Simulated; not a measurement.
Response of BePd to small distortions

```
Be Pd
1.0
     2.81300    0.00000    0.00000
     0.00000    2.81300    0.00000
     0.00000    0.00000    2.81300
Be Pd
1 1
Direct
  0.00000 0.00000 0.00000
  0.50000 0.50000 0.50000
```

Atoms are numbered in the order listed.

The cell is COD entry 9008808, as deposited and not checked against the literature; nothing was relaxed.

Spin polarisation is left out, and whether a magnetic state lies lower isn't shown here.

All numbers below come from DFT, PBE, all-electron LAPW, scalar-relativistic.

Numerical set-up: a Γ-centred 12×12×12 k mesh, Fermi–Dirac smearing of 0.08 eV, basis error target 1 meV/atom, no spin polarisation.

The unchanged cell is at 3.12 GPa, so energy changes include a term −P ΔV where the volume moves.

In a metal, stresses and small energies carry noise from the k mesh.

x, y and z are the Cartesian axes of the cell as listed; fractional coordinates follow a strain, and an engineering shear is twice the off-diagonal strain component.

With equal xy, yz and zx engineering shear strains of +3 %: energy change +6 meV/atom; stress change (xx, yy, zz, yz, xz, xy) 0.34, 0.34, 0.34, -1.93, -1.93, -1.93 GPa, compression positive.

With x and y strained by +1 %, z held: energy change -2 meV/atom; stress change (xx, yy, zz, yz, xz, xy) -3.74, -3.74, -3.17, 0.00, 0.00, 0.00 GPa, compression positive.

Task: With this change (atom 2 (Pd) moved by (0.0693, 0.0693, 0.0693) Å), what becomes of the energy and stress and forces?

Result: Energy change +16 meV/atom; stress change (xx, yy, zz, yz, xz, xy) 0.81, 0.81, 0.81, 0.57, 0.57, 0.57 GPa, compression positive; change of the force on Pd2 (-0.301, -0.301, -0.301) eV/Å.

Task: What force constant does this one finite step give for Pd2 along its displacement (all its periodic images move with it)?

Result: k = −ΔF·u/|u|² = 4.35 eV/Å², so the force pulls the atom back.

Cost: 4 timed runs behind this (inputs of 2 atoms) took 18 to 31 s of wall time each, on one thread (processor not recorded). The program was a development build.
